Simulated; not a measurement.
KMgH₃ (Pm-3m), a film clamped to a substrate

Theory: DFT PBE, scalar-relativistic, plane waves, PAW. The runs took a 420 eV cutoff, a Γ-centred 8×8×8 mesh and Gaussian smearing (0.05 eV). No spin polarisation. Energies are free energies at this smearing, counted from the undisturbed cell; pressure is positive in compression.

Reference structure (as given, not relaxed at this level; it stands at 0.0 GPa, and it needn't be the usual structure):

```
K Mg H
1.0
     4.02500    0.00000    0.00000
     0.00000    4.02500    0.00000
     0.00000    0.00000    4.02500
K Mg H
1 1 3
Direct
  0.00000 0.00000 0.00000
  0.50000 0.50000 0.50000
  0.00000 0.50000 0.50000
  0.50000 0.00000 0.50000
  0.50000 0.50000 0.00000
```

The cell (5 atoms, V0 = 65.21 Å³) is strained by p along both x and y and by q along z, fractional coordinates fixed. τp = (1/V0) ∂E/∂p = (σxx + σyy)(1 + p)(1 + q) and τq = (1/V0) ∂E/∂q = σzz(1 + p)², with tension positive.

| p | q | ΔE (meV/atom) | τp (GPa) | τq (GPa) |
| --- | --- | --- | --- | --- |
| 0.000 | 0.000 | 0.00 | 0.07 | 0.04 |
| -0.040 | 0.000 | 12.12 | -7.95 | -1.54 |
| 0.040 | 0.000 | 10.16 | 5.85 | 1.50 |
| 0.000 | -0.040 | 4.65 | -1.55 | -3.05 |
| 0.000 | 0.040 | 3.98 | 1.50 | 2.29 |

Task: Get the second derivatives of the energy density.

Result: Central differences give A = ∂τp/∂p = 172 GPa (C11 + C22 + 2 C12), C = ∂τq/∂q = 67 GPa (C33) and the cross term B = ∂τq/∂p = 38 GPa (C13 + C23); ∂τp/∂q = 38 GPa must equal B, and any difference shows higher-order terms. Steps this large leave an error of some per cent of A or C in all of these, which can swamp a small B. The ions are clamped. In a cubic crystal C11 = C = 67, C12 = B/2 = 19.0 GPa and A should be 2(C11 + C12) = 171 GPa; the bulk modulus is (C11 + 2 C12)/3 = 35 GPa.

Task: A film of this crystal grows with z along the normal on a substrate that imposes p. How does its thickness respond, and what does the misfit cost?

Result: Count p and q from the stress-free cell. A free surface needs τq = 0, so q = −(B/C) p = -0.57 p. The energy density left is (A − B²/C) p²/2 = M p², with the biaxial modulus M = 75 GPa; a misfit of 1 % costs 0.61 meV/atom, against 0.70 meV/atom if the thickness were held.

At p = 0.080 the energies along q are 36.9 (q = -0.080), 31.3 (q = -0.040), 36.3 (q = 0.000), 66.9 (q = 0.080) meV/atom.

Task: Does the linear rule hold at this misfit?

Result: A parabola through the lowest point and its neighbours has its minimum at q = -0.039, 31.3 meV/atom. With the stress left in the starting cell, τp0 and τq0, linear elasticity gives q = −(τq0 + Bp)/C = -0.046 and E = V0(τp0 p + τq0 q + Ap²/2 + Bpq + Cq²/2)/N = 39.6 meV/atom. The energies differ by more than a tenth, so the quadratic law fails here: the gap holds the anharmonic part, with some error from the wide steps. Cubic terms also shift the vertex of so wide a parabola.

Timing: 20 of the runs behind this (PBE single point; inputs of 5 atoms) needed 1.7 to 4.4 s of wall time each (median 3.7 s), on one thread (processor not recorded). The program was a development build.
